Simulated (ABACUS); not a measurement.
# SnS2 (P6_3mc) in ABACUS: band structure with LDA

Aim: the band structure of SnS2 with LDA.

All numbers are computed with ABACUS 3.10.1; they aren't measurements. Logs are shortened: lines on timing, memory, paths and dates and some standing lists are left out, and cuts for length are marked.

## Step 1: The structure

The structure is hexagonal, space group P6_3mc (No. 186). Conventional cell: a = 3.676 Å, b = 3.676 Å, c = 12.339 Å, α = 90.00°, β = 90.00°, γ = 120.00°. Sn (site symmetry 3m) is surrounded by 6 S at 2.58 Å. S (site symmetry 3m) is surrounded by 3 Sn at 2.58 Å. S (site symmetry 3m) has 3 Sn at 2.58 Å as nearest neighbours.

Measurements of this composition are mostly on another form, of space group No. 164.

## Step 2: Band structure, LDA

File INPUT:

```
INPUT_PARAMETERS
suffix              SnS2
calculation         nscf
basis_type          pw
pseudo_dir          ./
symmetry            -1
dft_functional      pz
ecutwfc             40.0
pseudo_rcut         10
nspin               1
nbands              38
ks_solver           dav
smearing_method     fd
smearing_sigma      0.00367493
scf_thr             1e-08
scf_nmax            100
mixing_type         broyden
mixing_beta         0.7
ecutrho             320.0
init_chg            file
pw_diag_thr         1e-07
out_band            1
kpar                4
```

File STRU:

```
ATOMIC_SPECIES
Sn 118.7100 sn_lda_v1.4.uspp.F.UPF
S 32.0600 s_lda_v1.4.uspp.F.UPF

LATTICE_CONSTANT
1.8897261246

LATTICE_VECTORS
3.6758468805 0.0000000000 0.0000000000
-1.8379234402 3.1833767789 0.0000000000
0.0000000000 0.0000000000 12.3389486200

ATOMIC_POSITIONS
Direct

Sn
0.0
2
0.6666666667 0.3333333333 0.1250100700 1 1 1
0.3333333333 0.6666666667 0.6250100700 1 1 1

S
0.0
4
0.0000000000 0.0000000000 0.5065878100 1 1 1
0.0000000000 0.0000000000 0.0065878100 1 1 1
0.3333333333 0.6666666667 0.2434041200 1 1 1
0.6666666667 0.3333333333 0.7434041200 1 1 1
```

File KPT:

```
K_POINTS
12
Line
0.00000000 0.00000000 0.00000000 6 // G
0.50000000 0.00000000 0.00000000 6 // M
0.33333333 0.33333333 0.00000000 6 // K
0.00000000 0.00000000 0.00000000 6 // G
0.00000000 0.00000000 0.50000000 6 // A
0.50000000 0.00000000 0.50000000 6 // L
0.33333333 0.33333333 0.50000000 6 // H
0.00000000 0.00000000 0.50000000 1 // A
0.50000000 0.00000000 0.50000000 6 // L
0.50000000 0.00000000 0.00000000 1 // M
0.33333333 0.33333333 0.00000000 6 // K
0.33333333 0.33333333 0.50000000 1 // H
```

Potentials or basis: GBRV ultrasoft 1.5 LDA, plane waves.

Started as:

```sh
> OMP_NUM_THREADS=1 mpirun -np 4 abacus > log
```

running log:

```text
ABACUS v3.10.1

               Atomic-orbital Based Ab-initio Computation at UStc

 ------------------------------------------------------------------------------------

 READING GENERAL INFORMATION
                           global_out_dir = OUT.SnS2/
                           global_in_card = INPUT
                               pseudo_dir = ./
                              orbital_dir =
                                    DSIZE = 4
                                    GSIZE = 1

 READING UNITCELL INFORMATION
                                    ntype = 2
                  lattice constant (Bohr) = 1.88973
              lattice constant (Angstrom) = 1

 READING ATOM TYPE 1
                               atom label = Sn
                      L=0, number of zeta = 1
                      L=1, number of zeta = 1
                      L=2, number of zeta = 1
             number of atom for this type = 2

 READING ATOM TYPE 2
                               atom label = S
                      L=0, number of zeta = 1
                      L=1, number of zeta = 1
                      L=2, number of zeta = 1
             number of atom for this type = 4

                        TOTAL ATOM NUMBER = 6
DIRECT COORDINATES
    atom                   x                   y                   z     mag                  vx                  vy                  vz
taud_Sn1            0.6666666667        0.3333333333        0.1250100700  0.0000        0.0000000000        0.0000000000        0.0000000000
taud_Sn2            0.3333333333        0.6666666667        0.6250100700  0.0000        0.0000000000        0.0000000000        0.0000000000
taud_S1            0.0000000000        0.0000000000        0.5065878100  0.0000        0.0000000000        0.0000000000        0.0000000000
taud_S2            0.0000000000        0.0000000000        0.0065878100  0.0000        0.0000000000        0.0000000000        0.0000000000
taud_S3            0.3333333333        0.6666666667        0.2434041200  0.0000        0.0000000000        0.0000000000        0.0000000000
taud_S4            0.6666666667        0.3333333333        0.7434041200  0.0000        0.0000000000        0.0000000000        0.0000000000

                          Volume (Bohr^3) = 974.362
                             Volume (A^3) = 144.385

 Lattice vectors: (Cartesian coordinate: in unit of a_0)
             +3.67585                  +0                  +0
             -1.83792            +3.18338                  +0
                   +0                  +0            +12.3389
 Reciprocal vectors: (Cartesian coordinate: in unit of 2 pi/a_0)
            +0.272046           +0.157066                  -0
                   -0           +0.314132                  -0
                   +0                  -0          +0.0810442
 The esolver type has been set to : ksdft_pw

                PAO radial cut off (Bohr) = 10

 Read in pseudopotential file is sn_lda_v1.4.uspp.F.UPF
                     pseudopotential type = US
          exchange-correlation functional = PZ
                 nonlocal core correction = 1
                        valence electrons = 14
                                     lmax = 2
                           number of zeta = 3
                     number of projectors = 6
                           L of projector = 0
                           L of projector = 0
                           L of projector = 1
                           L of projector = 1
                           L of projector = 2
                           L of projector = 2
                PAO radial cut off (Bohr) = 10

 Read in pseudopotential file is s_lda_v1.4.uspp.F.UPF
                     pseudopotential type = US
          exchange-correlation functional = PZ
                 nonlocal core correction = 1
                        valence electrons = 6
                                     lmax = 2
                           number of zeta = 2
[... 109 lines left out ...]
       minimum distributed K point number = 14

[... K-POINTS CARTESIAN COORDINATES: 15 rows ...]

[... K-POINTS DIRECT COORDINATES: 15 rows ...]

 SETUP PLANE WAVES FOR WAVE FUNCTIONS
     energy cutoff for wavefunc (unit:Ry) = 40
              fft grid for wave functions = [ 27, 27, 96 ]
                    number of plane waves = 5457
                         number of sticks = 163

 PARALLEL PW FOR WAVE FUNCTIONS
     PROC   COLUMNS(POT)             PW
        1            163           5457
 --------------- sum -------------------
        1            163           5457

 SETUP NONLOCAL PSEUDOPOTENTIALS IN PLANE WAVE BASIS
 Sn non-local projectors:
 projector 1 L=0
 projector 2 L=0
 projector 3 L=1
 projector 4 L=1
 projector 5 L=2
 projector 6 L=2
 S non-local projectors:
 projector 1 L=0
 projector 2 L=0
 projector 3 L=1
 projector 4 L=1
 projector 5 L=2
 projector 6 L=2
      TOTAL NUMBER OF NONLOCAL PROJECTORS = 108

 Init Non-Local PseudoPotential table :
 Init Non-Local-Pseudopotential done.

                                     npwx = 4197

 Make real space PAO into reciprocal space.
       max mesh points in Pseudopotential = 769
     dq(describe PAO in reciprocal space) = 0.01
                                    max q = 763

 number of pseudo atomic orbitals for Sn is 3
WARNING: norm of atomic wavefunction # 3 of atomic type Sn is 0.999983, renormalized

 number of pseudo atomic orbitals for S is 2
WARNING: norm of atomic wavefunction # 2 of atomic type S is 0.999996, renormalized

 -------------------------------------------
 NONSELF-CONSISTENT
 -------------------------------------------
                                 init_chg = file
 try to read charge from file
 Read in the charge density: OUT.SnS2//SnS2-CHARGE-DENSITY.restart

 PW ALGORITHM --------------- ION=   1  ELEC=   1--------------------------------

 k(1/57) Iter steps (avg)=34 threshold=1e-07
 k(2/57) Iter steps (avg)=26 threshold=1e-07
 k(3/57) Iter steps (avg)=27 threshold=1e-07

 k(4/57) Iter steps (avg)=26 threshold=1e-07
 k(5/57) Iter steps (avg)=25 threshold=1e-07
[... 10 lines left out ...]
 k(13/57) Iter steps (avg)=30 threshold=1e-07

 k(14/57) Iter steps (avg)=25 threshold=1e-07
 k(15/57) Iter steps (avg)=24 threshold=1e-07
[... levels at 15 k points of this process ...]

 Density error is 0.00000000000
                          Error Threshold = 1.00000000000e-07
----------------------------------------------------------
     Energy           Rydberg                 eV
----------------------------------------------------------
 E_KohnSham     -414.1758297939      -5635.1512590746
 E_KS(sigma->0) -414.1758297413      -5635.1512583593
 E_Harris       -414.1758297939      -5635.1512590746
 E_band         -20.9596134584       -285.1701709123
 E_one_elec     -206.5961902166      -2810.8853720374
 E_Hartree      131.6627279836       1791.3633148016
 E_xc           -118.5249634616      -1612.6148583195
 E_Ewald        -220.7174039942      -3003.0143420886
 E_entropy(-TS) -0.0000001051        -0.0000014306
 E_descf        0.0000000000         0.0000000000
 E_exx          0.0000000000         0.0000000000
 E_Fermi        0.4427005219         6.0232496058
----------------------------------------------------------

 charge density convergence is achieved
 final etot is -5635.1512591 eV
 EFERMI = 6.0232496058 eV

 STATE ENERGY(eV) AND OCCUPATIONS    NSPIN == 1
 1/15 kpoint (Cartesian) = 0.0000 0.0000 0.0000 (4145 pws)
       1       -15.3264      0.0350877
       2       -15.3264      0.0350877
       3       -15.3264      0.0350877
       4       -15.3264      0.0350877
       5       -15.2813      0.0350877
       6       -15.2812      0.0350877
[... 230 lines left out ...]
      37        14.6203    7.45521e-77
      38        15.3259    5.53838e-83

[... levels at 9 further k points ...]

 --------------------------------------------
 !FINAL_ETOT_IS -5635.151259074570 eV
 --------------------------------------------

 Output bands in file: OUT.SnS2/BANDS_1.dat
```

stdout:

```text
ABACUS v3.10.1

               Atomic-orbital Based Ab-initio Computation at UStc

%%%%%%%%%%%%%%%%%%%%%%%%%%%%%%%%%%%%%%%%%%%%%%%%%%%%%%%%%%%%%%%%%%%%%%%%%%%%%%%%%%%%%%%%%%%%%%%%%%%%%%%%%
 Warning: the number of valence electrons in pseudopotential > 4 for Sn: [Kr] 4d10 5s2 5p2
[... 19 lines left out ...]
 ---------------------------------------------------------
 -------------------------------------------
 NONSELF-CONSISTENT :
 -------------------------------------------
 START CHARGE      : file
 ITER       ETOT/eV          EDIFF/eV         DRHO     TIME/s
 DA1     -5.63515126e+03   0.00000000e+00   0.0000e+00  20.56
```

Run time: 26 s. Hardware: 4 MPI ranks of Intel Xeon 6975P-C (Granite Rapids), shared host; peak memory 1.7 GiB.

What came out:

```yaml
Band_gap_along_the_path: 1.22 eV, indirect (least direct gap 1.43 eV)
```

Levels at the corners of the path, in eV from the Fermi level:
| point | band 24 | band 25 | band 26 | band 27 | band 28 | band 29 |
| --- | --- | --- | --- | --- | --- | --- |
| Γ | -0.79 | -0.79 | -0.71 | 1.10 | 2.12 | 2.85 |
| M | -1.07 | -0.95 | -0.87 | 0.57 | 0.87 | 3.75 |
| K | -1.37 | -1.37 | -0.98 | 1.94 | 1.94 | 4.81 |
| Γ | -0.79 | -0.79 | -0.71 | 1.10 | 2.12 | 2.85 |
| A | -0.83 | -0.83 | -0.83 | 1.71 | 1.71 | 2.89 |
| L | -1.26 | -0.97 | -0.97 | 0.79 | 0.79 | 3.85 |
| H | -1.33 | -1.33 | -1.33 | 1.87 | 1.87 | 5.36 |
| A | -0.83 | -0.83 | -0.83 | 1.71 | 1.71 | 2.89 |
| L | -1.26 | -0.97 | -0.97 | 0.79 | 0.79 | 3.85 |
| M | -1.07 | -0.95 | -0.87 | 0.57 | 0.87 | 3.75 |
| K | -1.37 | -1.37 | -0.98 | 1.94 | 1.94 | 4.81 |
| H | -1.33 | -1.33 | -1.33 | 1.87 | 1.87 | 5.36 |

Caveat: the density is read from an earlier self-consistent run, whose mesh may be coarse; spin-orbit coupling is left out, which moves the levels of the heavy elements.
